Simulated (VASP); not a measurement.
Cu3N:

```xyz
4
Lattice="3.8070 0.0000 0.0000 0.0000 3.8070 0.0000 0.0000 0.0000 3.8070" Properties=species:S:1:pos:R:3 pbc="T T T"
Cu    0.0000    0.0000    1.9035
Cu    0.0000    1.9035    0.0000
Cu    1.9035    0.0000    0.0000
N     0.0000    0.0000    0.0000
```

Base run:

```yaml
Program: VASP 6.6.1
Functional: r2SCAN
Potentials_or_basis: VASP PAW PBE potentials, release 64 (Cu, N)
Cutoff: 520 eV
k_mesh: 8 × 8 × 8
Occupations: gaussian, width 0.02 eV
Spin: no spin polarisation
```

Its results: band gap on the k mesh 0.30 eV, indirect (least direct gap 0.88 eV); pressure -1.2 GPa.

Problem. The run is repeated on the same cell with these changes: functional from r2SCAN to LDA; potentials or basis from VASP PAW PBE potentials, release 64 (Cu, N) to VASP PAW LDA potentials, release 64 (Cu, N). What comes out?

Solution. Band gap on the k mesh 0.21 eV, indirect (least direct gap 0.74 eV); pressure -8.0 GPa.

Caveats: the PAW data sets were made with another functional, which shifts forces and pressure a little (some runs).

Wall times with 4 atoms in the input: LDA band structure, 37 s; r2SCAN band structure, 2.4 min. They ran on one MPI rank of Intel Xeon 6975P-C (Granite Rapids). Launch command: `mpirun -np 1 vasp_std > vasp.out`. Each time covers all that its run computed. The hosts were shared with other jobs, which can slow a run.
